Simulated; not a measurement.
# CrSBr (Pmmn): further runs, part 2 of 2

The steps go on from the part before.

**3. Band structure, LDA, non-collinear spin, ferromagnetic start, spin-orbit coupling**

Input file input.yaml:

```yaml
crystal:
  lattice:
    - [3.54045614, 0.0, 0.0]
    - [0.0, 4.75547185, 0.0]
    - [0.0, 0.0, 8.39404235]
  atoms:
    - { symbol: Br, position: [0.5, 0.5, 0.33404214] }
    - { symbol: Br, position: [0.0, 0.0, 0.66595786] }
    - { symbol: Cr, position: [0.0, 0.5, 0.1212566], spin: 3.0, spin_axis: [0.0, 0.0, 3.0] }
    - { symbol: Cr, position: [0.5, 0.0, 0.8787434], spin: 3.0, spin_axis: [0.0, 0.0, 3.0] }
    - { symbol: S, position: [0.0, 0.0, 0.07049857] }
    - { symbol: S, position: [0.5, 0.5, 0.92950143] }
hamiltonian:
  xc: lda
  pseudopotentials: { kind: paw_fr }
magnetization:
  noncollinear: true
  spin_orbit: true
kpoints:
  mp_grid: { grid: [6, 5, 3] }
  band_path:
    path:
      - [[0.0, 0.0, 0.0], [0.5, 0.0, 0.0], [0.5, 0.5, 0.0], [0.0, 0.5, 0.0], [0.0, 0.0, 0.0], [0.0, 0.0, 0.5], [0.5, 0.0, 0.5], [0.5, 0.5, 0.5], [0.0, 0.5, 0.5], [0.0, 0.0, 0.5]]
      - [[0.0, 0.5, 0.0], [0.0, 0.5, 0.5]]
      - [[0.5, 0.0, 0.5], [0.5, 0.0, 0.0]]
      - [[0.5, 0.5, 0.0], [0.5, 0.5, 0.5]]
    npoints: 14
scf:
  occupations: { method: fermi_dirac, width: 0.05 }
  n_extra_bands: 15
output:
  forces: true
  stress: true
  eigenvalues: true
  fatbands: true
```

Potentials or basis: built-in PAW.

Started as:

```
$ dft run input.yaml --threads 2 --pin off --max-ram 5632MiB --backend cpu --events-out ev --progress --plain --runs-dir out
```

What it wrote:

```text
Warning: output.stress: scf.convergence.dr2_threshold = 1e-7 eV (the SCF's general default) is looser than the 6e-10 eV advised for a printed stress (1e-10 eV for each atom of the cell: 6). What an SCF threshold leaves in a stress goes as its square root, and in the free energy as the threshold itself, and one threshold admits the most on a small cell: of the crystals measured, under no hybrid functional and no lock of the moments, on runs that ended without the residual-converged pass, on stresses that held no estimate of that error, the worst erred by over 100 MPa in a component at 1e-7 eV an atom and by under 5 at 1e-10. Set scf.convergence.dr2_threshold to 6e-10 eV or tighter. The threshold is an SCF's pass mark: one that does not reach it within its budget of iterations ends unconverged, or closes short of it on a stop that the run arms, and scf.convergence.dr2_threshold's page says what that costs each kind of run
Warning: RAYON_NUM_THREADS=2 ignored (pool sized by the plan → 2); use --threads N
scf.n_extra_bands = 15 over 54 filled bands (N_el = 54.0): the run solves 69 bands
Engine: dft, x86_64-unknown-linux-gnu
Pseudopotentials: kind: paw_fr
Pseudopotential: Br, paw_fr, valence charge 7, recommended cutoff 420 eV (normal), Br.paw#standard-fr
Pseudopotential: Cr, paw_fr, valence charge 14, recommended cutoff 420 eV (normal), Cr.paw#standard-fr
Pseudopotential: S, paw_fr, valence charge 6, recommended cutoff 420 eV (normal), S.paw#standard-fr
Functional definition: SPW92
  exchange = slater_x
  correlation = pw_c
Crystal: 6 atoms, lattice volume = 141.327 Å³
Basis set: ecut = 420 eV, 2721 PW (Γ)
[... 76 lines left out ...]
  atom   2  Br     0.00000000     0.00000000     0.43537214
  atom   3  Cr     0.00000000     0.00000000    -0.17557960
  atom   4  Cr     0.00000000     0.00000000     0.17557960
  atom   5  S      0.00000000     0.00000000    -0.49791476
  atom   6  S      0.00000000     0.00000000     0.49791476
  max |Σ_I F_I| component: 0.00e0 eV/Å
--- Stress (GPa, compression-positive) ---
       -5.616077       0.000000       0.000000
       -0.000000      -5.400931       0.000000
        0.000000       0.000000      -4.822754
  P = ⅓ Tr σ = -5.2799 GPa (-52.799 kbar)
--- Band table (eV; the first three rows and the last of 24) ---
  k-point 0: bands = ["-66.7487", "-66.7473", "-63.8873", "-63.8857", "-38.8624", "-38.8546", "-38.5443", "-38.5365", "-38.0898", "-38.0818", "-35.8939", "-35.8840", "-35.6090", "-35.5990", "-35.2945", "-35.2848", "-9.7344", "-9.6691", "-9.4478", "-9.3911", "-8.2637", "-8.2133", "-6.6202", "-6.6193", "-0.1041", "0.2269", "0.3449", "0.7323", "0.9361", "1.3411", "1.5967", "2.1681", "2.2142", "2.3988", "2.4709", "2.5708", "2.7196", "2.7354", "2.8260", "2.9777", "3.1606", "3.3304", "3.7654", "3.8927", "4.0854", "4.1125", "4.2607", "4.4002", "4.4460", "4.6189", "4.6261", "4.7748", "5.1880", "5.2995", "5.7258", "5.7919", "6.2484", "6.3236", "6.4626", "7.0742", "7.1476", "7.2104", "7.3229", "7.3297", "7.3857", "7.5305", "8.3409", "8.4038", "9.7914"]
  k-point 1: bands = ["-66.7487", "-66.7473", "-63.8873", "-63.8857", "-38.8624", "-38.8546", "-38.5443", "-38.5365", "-38.0898", "-38.0818", "-35.8939", "-35.8840", "-35.6090", "-35.5990", "-35.2945", "-35.2848", "-9.6712", "-9.6074", "-9.5290", "-9.4697", "-8.2432", "-8.1943", "-6.6201", "-6.6191", "-0.1018", "0.1895", "0.2313", "0.5510", "1.1719", "1.5753", "1.6922", "2.1129", "2.2200", "2.3277", "2.4902", "2.6414", "2.6626", "2.8418", "2.8700", "3.1280", "3.2402", "3.4188", "3.4594", "3.6582", "3.8928", "4.1344", "4.2525", "4.3633", "4.4411", "4.5281", "4.5566", "4.7127", "5.0083", "5.4627", "5.6194", "5.8918", "6.2850", "6.3239", "6.4559", "7.1237", "7.1502", "7.1952", "7.2440", "7.4227", "7.4821", "7.5089", "8.3397", "8.4280", "10.2515"]
  k-point 2: bands = ["-66.7485", "-66.7474", "-63.8872", "-63.8859", "-38.8618", "-38.8555", "-38.5436", "-38.5372", "-38.0892", "-38.0827", "-35.8932", "-35.8852", "-35.6080", "-35.5999", "-35.2937", "-35.2859", "-9.6822", "-9.6188", "-9.4547", "-9.3979", "-8.1225", "-8.0760", "-6.7673", "-6.7653", "-0.3954", "-0.0253", "0.6730", "0.7795", "1.0511", "1.1203", "1.6195", "2.0873", "2.2583", "2.2850", "2.3759", "2.4958", "2.5759", "2.8129", "2.8213", "3.0065", "3.1707", "3.3630", "3.4455", "3.6344", "3.6543", "3.8161", "4.0713", "4.2363", "4.3512", "4.5515", "4.6280", "4.7903", "4.8015", "4.9031", "6.3537", "6.3962", "6.5002", "6.6958", "6.9294", "6.9988", "7.1471", "7.1619", "7.2594", "7.2934", "8.2423", "8.2573", "8.4614", "8.5076", "10.3381"]
  k-point 23: bands = ["-66.7472", "-66.7472", "-63.8856", "-63.8856", "-38.8655", "-38.8655", "-38.5383", "-38.5383", "-38.0950", "-38.0950", "-35.8973", "-35.8973", "-35.6009", "-35.6009", "-35.3016", "-35.3016", "-9.1413", "-9.1413", "-9.0938", "-9.0938", "-7.0031", "-7.0031", "-6.9929", "-6.9929", "-0.6226", "-0.6226", "-0.2624", "-0.2624", "0.9555", "0.9555", "1.1747", "1.1747", "1.5333", "1.5333", "1.9082", "1.9082", "2.0315", "2.0315", "2.2657", "2.2657", "2.5053", "2.5053", "2.7762", "2.7762", "3.3172", "3.3172", "3.5513", "3.5513", "4.3610", "4.3610", "4.6545", "4.6545", "4.9021", "4.9021", "6.6912", "6.6912", "7.0903", "7.0903", "7.2246", "7.2246", "7.3597", "7.3597", "7.4647", "7.4647", "8.6081", "8.6081", "8.8116", "8.8116", "11.3751"]
```

Run time: 3.1 min. Hardware: 2 threads of Intel Xeon Platinum 8488C (Sapphire Rapids), shared host; peak memory 1.7 GiB.

What came out:

| Property | Result |
| --- | --- |
| Free energy | -13777.4554 eV |
| Pressure | -5.3 GPa |
| Largest force | 0.498 eV/Å |
| Band gap on the k mesh | 0.16 eV, direct |
| Band gap along the path | 0.11 eV, direct |
| Net moment | 6.00 μB per cell |
| Absolute moment | 6.56 μB per cell |

Forces in eV/Å, atoms in the order of the input:
```
Br   0.000  0.000 -0.435
Br   0.000  0.000  0.435
Cr   0.000  0.000 -0.176
Cr   0.000  0.000  0.176
S    0.000  0.000 -0.498
S    0.000  0.000  0.498
```

Levels at the corners of the path, in eV from the valence-band top:
```tsv
point	band 50	band 51	band 52	band 53	band 54	band 55	band 56	band 57	band 58	band 59
Γ	-0.88	-0.87	-0.72	-0.31	-0.19	0.23	0.30	0.75	0.83	0.97
X	-1.04	-0.86	-0.86	-0.56	-0.56	0.18	0.18	1.04	1.04	1.53
S	-1.08	-0.83	-0.83	-0.54	-0.54	1.31	1.31	1.70	1.70	1.80
Y	-1.24	-0.62	-0.62	-0.47	-0.47	0.85	0.85	1.65	1.65	1.88
Γ	-0.88	-0.87	-0.72	-0.31	-0.19	0.23	0.30	0.75	0.83	0.97
Z	-0.99	-0.96	-0.80	-0.52	0.00	0.11	0.41	0.80	0.83	0.96
U	-1.06	-0.86	-0.86	-0.54	-0.54	0.19	0.19	1.09	1.09	1.53
R	-1.10	-0.84	-0.84	-0.58	-0.58	1.28	1.28	1.60	1.60	1.73
T	-1.20	-0.62	-0.62	-0.57	-0.57	0.84	0.84	1.64	1.64	1.81
Z	-0.99	-0.96	-0.80	-0.52	0.00	0.11	0.41	0.80	0.83	0.96
Y	-1.24	-0.62	-0.62	-0.47	-0.47	0.85	0.85	1.65	1.65	1.88
T	-1.20	-0.62	-0.62	-0.57	-0.57	0.84	0.84	1.64	1.64	1.81
U	-1.06	-0.86	-0.86	-0.54	-0.54	0.19	0.19	1.09	1.09	1.53
X	-1.04	-0.86	-0.86	-0.56	-0.56	0.18	0.18	1.04	1.04	1.53
S	-1.08	-0.83	-0.83	-0.54	-0.54	1.31	1.31	1.70	1.70	1.80
R	-1.10	-0.84	-0.84	-0.58	-0.58	1.28	1.28	1.60	1.60	1.73
```

Moments on the atoms (μB; x, y, z):
```
Br  0.00 0.00 0.05
Br  0.00 0.00 0.05
Cr  0.00 0.00 2.63
Cr  0.00 0.00 2.63
S   0.00 0.00 0.02
S   0.00 0.00 0.02
```

Caveat: only a ferromagnetic start was run, and an antiferromagnetic order may lie lower in energy; the PAW data sets come from PBE, with cores solved anew for the run's functional, which leaves a small shift of forces and pressure; the thresholds are loose for stress.

**4. Comparison with measurements**

Step 2. A measured gap of CrSBr is 1.5 eV (quoted in “Large Exciton Binding Energy in the Bulk van der Waals Magnet CrSBr”, 2024, arxiv:2403.13897); the calculated 0.11 eV misses it by -1.39 eV. So large a miss can be the level of theory's own, or it may mean another phase, state or a wrong row. Spin-orbit coupling on Br is left out. The value is that of LDA, without temperature or zero-point motion. Semilocal functionals fall short of measured gaps as a rule. The run's magnetic order (collinear spin, ferromagnetic start) needn't be the measured crystal's. The cell is a database's relaxed one, not the measured one, which moves gaps too.

Step 3. Against the measured gap of CrSBr, 1.5 eV (quoted in “Large Exciton Binding Energy in the Bulk van der Waals Magnet CrSBr”, 2024, arxiv:2403.13897), the calculated 0.11 eV is off by -1.39 eV. So large a miss can be the level of theory's own, or it may mean another phase, state or a wrong row. The value is that of LDA, without temperature or zero-point motion. Semilocal functionals fall short of measured gaps as a rule. The run's magnetic order (non-collinear spin, ferromagnetic start, spin-orbit coupling) needn't be the measured crystal's. The cell is a database's relaxed one, not the measured one, which moves gaps too.
